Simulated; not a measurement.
**Cu3N under changes of volume**

One of the cells (13.794 Å³/atom); the others are scaled copies at fixed shape and fractional positions:

```
Cu N
1.0
     3.80700    0.00000    0.00000
     0.00000    3.80700    0.00000
     0.00000    0.00000    3.80700
Cu N
3 1
Direct
  0.00000 0.00000 0.50000
  0.00000 0.50000 0.00000
  0.50000 0.00000 0.00000
  0.00000 0.00000 0.00000
```

| Quantity | Value |
| --- | --- |
| Program | unnamed code |
| Functional | PBE |
| Potentials or basis | built-in PAW |
| Cutoff | 420 eV (not typed: the program's choice for these potentials) |
| k mesh | 7 × 7 × 7 |
| Occupations | fermi-dirac, width 0.05 eV |
| Spin | no spin polarisation |

```tsv
volume (Å³/atom)	energy over the lowest point (meV/atom)	pressure (GPa)	gap on the mesh (eV)
12.966	32.35	10.8	0.88
13.242	?	?	?
13.518	6.50	4.5	0.94
13.794	1.11	1.8	0.97
14.070	0.00	-0.5	1.00
14.346	2.78	-2.6	1.03
14.622	8.94	-4.5	1.06
```

Question: What does the run at 13.242 Å³/atom give?

Answer: Energy over the lowest point 16.76 meV/atom; pressure 7.4 GPa; gap on the mesh 0.91 eV.

Worked out: A Birch-Murnaghan fit of order 3 (a polynomial in V^(-2/3)) to the other rows has its minimum at 14.01 Å³/atom with B0 = V·E''(V) = 116 GPa and B' = 4.8. It gives 16.72 meV/atom at 13.242 Å³/atom, against the run's 16.76, and -dE/dV = 7.4 GPa, against 7.4. A straight line through the other rows of the gap, of slope 1.5 eV per unit of ln V, gives 0.91 eV, against the run's 0.91.

Energies are extrapolated to zero smearing.

Caveats: odd divisions of the mesh miss points on the zone boundary, where band edges often lie, so the gap on the mesh can be too wide.

A mesh can miss the band edges.

Cost: 7 timed runs behind this (PBE single point; inputs of 4 atoms) took 1.8 to 2.6 s of wall time each (median 1.9 s), on one thread of Intel Xeon at 2.3 GHz. Launch command: `dft run input.yaml --threads 1 --pin off --max-ram 3584MiB --backend cpu --events-out ev --progress --plain --runs-dir out`. The hosts were shared, so the times are rough. The program was a development build.
